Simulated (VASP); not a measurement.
Here is a VASP 6.6.1 calculation.

The input run.py:

```python
from ase.calculators.vasp import Vasp
from ase.eos import EquationOfState
from ase.io import Trajectory
from ase.spacegroup import crystal
from ase.units import GPa

atoms = crystal(
    ['Cu', 'O'],
    basis=[[0.25, 0.75, 0.5], [0.5, 0.0816, 0.75]],
    spacegroup=15,
    setting=1,
    cellpar=[4.6837, 3.4226, 5.1288, 90.0, 99.54, 90.0],
    primitive_cell=True,
)
calc = Vasp(
    directory='calc',
    xc='pbesol',
    pp='PBE',
    setups='minimal',
    prec='Accurate',
    encut=500,
    ediff=1e-08,
    ismear=0,
    sigma=0.05,
    lreal=False,
    lasph=True,
    nelm=80,
    algo='Normal',
    isif=2,
    lwave=False,
    lcharg=False,
    ivdw=12,
    addgrid=True,
    kpts=[10, 10, 5],
    gamma=True,
)
atoms.calc = calc
cell = atoms.cell.copy()
volumes, energies = [], []
traj = Trajectory('eos.traj', 'w')
for x in [0.94, 0.96, 0.98, 1.0, 1.02, 1.04, 1.06]:
    atoms.set_cell(cell * x ** (1 / 3), scale_atoms=True)
    volumes.append(atoms.get_volume())
    energies.append(atoms.get_potential_energy())
    traj.write(atoms)
    print(f'{x:5.2f} {volumes[-1]:12.5f} {energies[-1]:14.6f}')

v0, e0, B = EquationOfState(volumes, energies, eos='birchmurnaghan').fit()
print(f'V0 = {v0:.4f} A^3, E0 = {e0:.6f} eV, B = {B / GPa:.2f} GPa')
```

Potentials or basis: VASP PAW PBE potentials, release 64 (Cu, O).

The run is started by

```console
$ python run.py
```

(1) What does it give for the equilibrium volume?

(2) What does it give for the bulk modulus at fixed shape and positions?

Results:

(1) 9.82 Å³/atom.

(2) 196 GPa.

Caveat: the cell was scaled at fixed shape and fractional positions, which overstates the stiffness of a crystal with free parameters, most of all of layers and chains; the PAW data sets were made with another functional, which shifts forces and pressure a little; the run has no spin polarisation.

The PBEsol+D3(BJ) equation of state behind this (4 atoms in its input) took 26 min on one MPI rank of AMD EPYC 7R43 (Zen 3). The host was shared with other jobs.
